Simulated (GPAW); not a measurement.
Here is a GPAW 26.7.0 calculation.

Contents of run.py:

```python
from ase import Atoms
from ase.eos import EquationOfState
from ase.io import Trajectory
from ase.units import GPa
from gpaw import GPAW, PW, setup_paths

setup_paths.insert(0, '.')

atoms = Atoms(['Pb', 'Hf', 'O', 'O', 'O'],
              cell=[[4.155481, 0.0, 0.0],
                    [0.0, 4.155481, 0.0],
                    [0.0, 0.0, 4.155481]],
              scaled_positions=[[0.0, 0.0, 0.0],
                                [0.5, 0.5, 0.5],
                                [0.5, 0.5, 0.0],
                                [0.5, 0.0, 0.5],
                                [0.0, 0.5, 0.5]],
              pbc=True)

traj = Trajectory('eos.traj', 'w')
volumes, energies = [], []
for x in [0.94, 0.96, 0.98, 1.0, 1.02, 1.04, 1.06]:
    a = atoms.copy()
    a.set_cell(atoms.cell * x**(1 / 3), scale_atoms=True)
    calc = GPAW(mode=PW(800),
                xc='PBEsol',
                kpts={'size': (7, 7, 7), 'gamma': True},
                occupations={'name': 'fermi-dirac', 'width': 0.05},
                nbands=38,
                convergence={'density': 1e-05, 'energy': 1e-05},
                maxiter=150,
                txt=f'eos-{x:.2f}.txt')
    a.calc = calc
    energies.append(a.get_potential_energy(force_consistent=True))
    volumes.append(a.get_volume())
    p = -a.get_stress()[:3].mean() / GPa
    calc.write(f'eos-{x:.2f}.gpw')
    traj.write(a)
    print(f'{x:.2f} {volumes[-1]:10.4f} A^3 {energies[-1]:14.6f} eV {p:9.3f} GPa', flush=True)

v0, e0, B = EquationOfState(volumes, energies, eos='birchmurnaghan').fit()
print(f'V0 = {v0:.4f} A^3, E0 = {e0:.6f} eV, B0 = {B / GPa:.2f} GPa')
```

Potentials or basis: PAW data sets generated in the run's folder for this functional, pw.

Launch:

```console
$ gpaw-setup -f PBEsol Hf O Pb
$ OMP_NUM_THREADS=1 python run.py
```

Task: What does it give for the bulk modulus?

Result: 180 GPa.

Task: Estimate the pressure derivative of the bulk modulus.

Result: 4.6.

Task: Estimate the equilibrium volume.

Result: 14.02 Å³/atom.

Energy against volume, from the lowest point:
```csv
volume (Å³/atom),energy (meV/atom)
13.490,12.13
13.777,2.41
14.064,0.00
14.351,4.05
14.638,13.87
14.925,28.87
15.212,48.48
```

The run has no spin-orbit coupling, so splittings on Hf, Pb are missing.

Timing: the PBEsol equation of state behind this (5 atoms in its input) took 6.4 min (wall time) on one thread of Arm Neoverse V1. The host was shared with other jobs.
